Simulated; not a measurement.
**SiRu under changes of volume**

One of the cells (12.399 Å³/atom); the others are scaled copies at fixed shape and fractional positions:

```xyz
2
Lattice="2.9161 0.0000 0.0000 0.0000 2.9161 0.0000 0.0000 0.0000 2.9161" Properties=species:S:1:pos:R:3 pbc="T T T"
Ru    0.0000    0.0000    0.0000
Si    1.4581    1.4581    1.4581
```

The cell comes from a database or a generator and needn't be the stable form of this composition.

* Program: an electronic-structure code
* Functional: PBEsol
* Potentials or basis: all-electron LAPW, scalar-relativistic
* Cutoff: 250 eV (chosen from the basis error)
* Basis error allowed: 0.001 eV/atom
* k mesh: 9 × 9 × 9
* Occupations: fermi-dirac, width 0.05 eV
* Spin: no spin polarisation

```tsv
volume (Å³/atom)	energy over the lowest point (meV/atom)	pressure (GPa)
11.655	35.84	17.8
11.903	13.81	10.7
12.151	2.18	4.3
12.399	0.00	-1.4
12.647	6.31	-6.6
12.895	20.22	-11.2
13.143	?	?
```

**Question.** What does the run at 13.143 Å³/atom give?

**Answer.** Energy over the lowest point 40.91 meV/atom; pressure -15.4 GPa.

Worked out: A Birch-Murnaghan fit of order 3 (a polynomial in V^(-2/3)) to the other rows has its minimum at 12.34 Å³/atom with B0 = V·E''(V) = 280 GPa and B' = 4.2. It gives 41.04 meV/atom at 13.143 Å³/atom, against the run's 40.91, and -dE/dV = -15.5 GPa, against -15.4.

Energies are extrapolated to zero smearing.

Time and hardware: 7 timed runs behind this (PBEsol single point; inputs of 2 atoms) needed 13 to 17 s of wall time each (median 15 s), on one thread of Intel Xeon at 2.5 GHz (Skylake/Cascade Lake). Launch command: `dft run input.yaml --threads 1 --pin off --max-ram 3072MiB --backend cpu --events-out ev --progress --plain --runs-dir out`. The hosts were shared, so the times are rough. The program was a development build.
